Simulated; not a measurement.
Crystal: Te2Au.

```
Au Te
1.0
     3.59735   -2.20730    0.00000
     3.59735    2.20730    0.00000
    -0.00336    0.00000    5.07030
Au Te
1 2
Direct
  0.00000 0.00000 0.00000
  0.31065 0.31065 0.71167
  0.68935 0.68935 0.28833
```

Base run:

* Program: an electronic-structure code
* Functional: PBEsol
* Potentials or basis: built-in PAW
* Cutoff: 420 eV (not typed: the program's choice for these potentials)
* k mesh: 7 × 7 × 5
* Occupations: fermi-dirac, width 0.05 eV
* Spin: no spin polarisation

Its results: band gap on the k mesh none (metal or under the smearing width); pressure -2.4 GPa; largest force 0.131 eV/Å.

After a change of settings the same cell gave: band gap on the k mesh none (metal or under the smearing width); pressure 3.3 GPa; largest force 0.326 eV/Å. Which change was it?
A. functional from PBEsol to BLYP
B. functional from PBEsol to RPBE
C. k mesh from 7 × 7 × 5 to 5 × 5 × 4; spin from no spin polarisation to spin-orbit coupling, no magnetisation; potential files from those of the base run to others of the same set

B.

RPBE binds less tightly than PBEsol, so the same cell stands under more pressure.

Caveats: spin-orbit coupling is left out, which moves the levels of the heavy elements; the PAW data sets come from PBE, with cores solved anew for the run's functional, which leaves a small shift of forces and pressure.

Cost: 5 timed runs behind this (inputs of 3 atoms) took 11 s to 2.3 min of wall time each (median 12 s), on 2 threads of Arm Neoverse V1. Among them: BLYP band structure, 11 s; PBEsol band structure, 12 s; RPBE band structure, 12 s; PBEsol band structure with spin-orbit coupling, 2.3 min. The times give a sense of scale, and aren't a controlled comparison. The hosts were shared with other jobs. The program was a development build.
